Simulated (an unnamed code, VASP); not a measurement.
# One calculation of MoSe3, two programs

File INCAR:

```
ALGO = Normal ; EDIFF = 1E-7
ENCUT = 520 ; GGA = PE
ISIF = 2 ; ISMEAR = 0
ISPIN = 2 ; LASPH = T
LCHARG = T ; LDAU = T
LDAUJ = 0 0 ; LDAUL = 2 -1
LDAUPRINT = 1 ; LDAUTYPE = 2
LDAUU = 4.38 0 ; LELF = T
LMAXMIX = 4 ; LORBIT = 11
LREAL = F ; LVHAR = T
LWAVE = F ; MAGMOM = 1 0 0 0
NBANDS = 28 ; NELM = 150
PREC = Accurate ; SIGMA = 0.1
```

Contents of KPOINTS:

```
k-points
0
Gamma
  4 4 4
```

File POSCAR:

```
MoSe3
1.0
    4.8218001669      0.0000000000      0.0000000000
    0.0000000000      4.8218001669      0.0000000000
    0.0000000000      0.0000000000      4.8218001669
Mo Se
1 3
Direct
    0.0000000000      0.0000000000      0.0000000000
    0.0000000000      0.0000000000      0.5000000000
    0.0000000000      0.5000000000      0.0000000000
    0.5000000000      0.0000000000      0.0000000000
```

Input for the unnamed code:

```yaml
crystal:
  lattice:
    - [4.8218001669, 0.0, 0.0]
    - [0.0, 4.8218001669, 0.0]
    - [0.0, 0.0, 4.8218001669]
  atoms:
    - { symbol: Mo, position: [0.0, 0.0, 0.0], spin: 1.0 }
    - { symbol: Se, position: [0.0, 0.0, 0.5] }
    - { symbol: Se, position: [0.0, 0.5, 0.0] }
    - { symbol: Se, position: [0.5, 0.0, 0.0] }
basis:
  ecutwfc: 420
kpoints:
  mp_grid: { grid: [4, 4, 4] }
hamiltonian:
  xc: pbe
  hubbard: { sites: [{ species: Mo, l: d, u_eff: 4.38 }] }
scf:
  occupations: { method: gaussian, width: 0.1 }
  lower_state_search: "off"
output:
  forces: true
  stress: true
  eigenvalues: true
  populations: true
magnetization:
  spin_polarized: true
```

Alike in both runs: task single point; functional PBE; k mesh 4 × 4 × 4; occupations gaussian, width 0.1 eV; collinear spin; Hubbard terms Mo d U = 4.38 eV.

```csv
,VASP,unnamed code
version,VASP 6.6.1,unnamed code
potentials or method,"VASP PAW PBE potentials, release 64 (Mo_sv, Se)","scalar-relativistic, plane waves, PAW"
plane-wave cutoff (eV),520,420
valence electrons in the cell,32,62
```

VASP gave:

* gap on the k mesh at the Fermi level (eV): none
* pressure (GPa): 7.4
* net moment per atom (μB): 0.00

Estimate the unnamed code's values.

gap on the k mesh at the Fermi level (eV): none; pressure (GPa): 6.1; net moment per atom (μB): 0.00.

The programs project onto different local orbitals, so the same U acts differently. A gap of «none» marks a metal or a gap that the smearing closes. The two sets of potentials don't hold the same shells in valence. The unnamed code warned: «filled_band_counts_differ_across_k_points».

The state reached can hang on the start; a lower one may exist.

Time and hardware:

- unnamed code: 7.3 s of wall time on 1 thread of an Intel Xeon Platinum 8559C (Emerald Rapids), started by `dft run input.yaml --threads 1 --pin off --max-ram 2560MiB --backend cpu --events-out ev --progress --plain --runs-dir out`.

Each time is that of a single run on a shared host, so it is rough. A run may also have computed things that aren't shown. The unnamed code was a development build. These times show the scale of the cost.
